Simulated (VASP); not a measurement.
Wanted: the native input for a VASP 6.6.1 run.

| Item | Value |
| --- | --- |
| Task | single point |
| Functional | PBE |
| Potentials or basis | VASP PAW PBE potentials, release 64 (W_sv, N) |
| Cutoff | 520 eV |
| k mesh | 12 × 12 × 4 |
| Occupations | gaussian, width 0.05 eV |
| Spin | no spin polarisation |
| Dipole correction | no |
| Further INCAR settings | ALGO = Fast; EDIFF = 1e-07; NBANDS = 33 |

The structure of WN2 lies in POSCAR:

```
WN2
1.0
    2.9310023785      0.0000000000      0.0000000000
   -1.4655011893      2.5383225183      0.0000000000
    0.0000000000      0.0000000000      7.7860785296
W N
2 4
Direct
    0.3333333333      0.6666666667      0.7500000000
    0.6666666667      0.3333333333      0.2500000000
    0.0000000000      0.0000000000      0.9096526723
    0.0000000000      0.0000000000      0.0903473277
    0.0000000000      0.0000000000      0.4096526723
    0.0000000000      0.0000000000      0.5903473277
```

The cell comes from a database or a generator and needn't be the stable form of this composition.

These files were run (other wordings do the same):

INCAR

```
SYSTEM = WN2
PREC     = Accurate       ! precision mode
ENCUT    = 520            ! plane-wave cutoff, eV
EDIFF    = 1E-7           ! SCF threshold, eV
ISMEAR   = 0              ! smearing method
SIGMA    = 0.05           ! smearing width, eV
LREAL    = .False.        ! projectors in reciprocal space
LASPH    = .True.         ! aspherical terms in the spheres
NELM     = 100            ! most SCF steps
ALGO     = Fast           ! electronic algorithm
ISIF     = 2              ! what is computed and relaxed
LWAVE    = .False.        ! write WAVECAR
LCHARG   = .True.         ! write CHGCAR
GGA      = PE             ! functional
LELF     = .True.         ! ELF
LVHAR    = .True.       
NBANDS   = 33             ! bands
```

KPOINTS

```
regular mesh
0
Gamma
  12 12 4
  0 0 0
```

Potentials or basis: VASP PAW PBE potentials, release 64 (W_sv, N).

The run is started by

```console
$ cat potpaw_PBE.64/W_sv/POTCAR potpaw_PBE.64/N/POTCAR > POTCAR
$ mpirun -np 1 vasp_std > vasp.out
```

It gave:

| Quantity | Value |
| --- | --- |
| Pressure | 1.3 GPa |
| Largest force | 0.049 eV/Å |
| Band gap on the k mesh | 1.27 eV, indirect (least direct gap 1.70 eV) |

Caveat: spin-orbit coupling is left out, which moves the levels of the heavy elements.

Wall time 53 s on 1 thread of Intel(R) Xeon(R) 6975P-C (Granite Rapids), on a shared host, peak memory 0.23 GiB.
